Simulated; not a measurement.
# What DFT gives for Sr4LiB3N6

```yaml
crystal:
  lattice:
    - [-3.75741, 3.75741, 3.75741]
    - [3.75741, -3.75741, 3.75741]
    - [3.75741, 3.75741, -3.75741]
  atoms:
    - { symbol: B, position: [0.00000, 0.50000, 0.50000] }
    - { symbol: B, position: [0.50000, 0.00000, 0.50000] }
    - { symbol: B, position: [0.50000, 0.50000, 0.00000] }
    - { symbol: N, position: [0.00000, 0.31790, 0.31790] }
    - { symbol: N, position: [0.31790, 0.00000, 0.31790] }
    - { symbol: N, position: [0.00000, 0.68210, 0.68210] }
    - { symbol: N, position: [0.68210, 0.00000, 0.68210] }
    - { symbol: N, position: [0.31790, 0.31790, 0.00000] }
    - { symbol: N, position: [0.68210, 0.68210, 0.00000] }
    - { symbol: Li, position: [0.00000, 0.00000, 0.00000] }
    - { symbol: Sr, position: [0.50000, 0.50000, 0.50000] }
    - { symbol: Sr, position: [0.50000, 0.00000, 0.00000] }
    - { symbol: Sr, position: [0.00000, 0.00000, 0.50000] }
    - { symbol: Sr, position: [0.00000, 0.50000, 0.00000] }
```

Single point with r2SCAN, no spin polarisation. Cutoff 500 eV, PAW datasets, 5×5×5 Γ-centred k mesh, gaussian filling (width 0.0202 eV).

Question: Which orbitals make up the band edges?

Answer: Within 0.7 eV of the edges, the states project mainly on N p (92 %) below the gap and on Sr s (59 %) and N s (18 %) above it.

Question: Is the cell too large or too small?

Answer: The pressure is -4.0 GPa (compression positive), so with the atoms held at these fractions the cell would first shrink; the forces are large, so a full relaxation may end otherwise.

Question: Metal or insulator? Give the gap.

Answer: The gap is 2.48 eV, indirect (the least direct gap found is 3.33 eV).

Question: Is it stable against the elements?

Answer: -1.27 eV an atom against the elements' usual phases (free molecules for gases, crystals otherwise, with no correction for O₂ or N₂), so it is bound against them; other compounds may still compete. Relaxing would lower it.

Question: How is the charge shared?

Answer: Bader charges in e: Sr +1.55, Li +0.91, B +2.04, N -2.21. In the mean B gives up most and N takes most.

Origin: a database entry at a rescaled volume.

Timing: the run behind this (14 atoms in its input) needed 2.5 min on one thread (processor not recorded). The program was a development build.
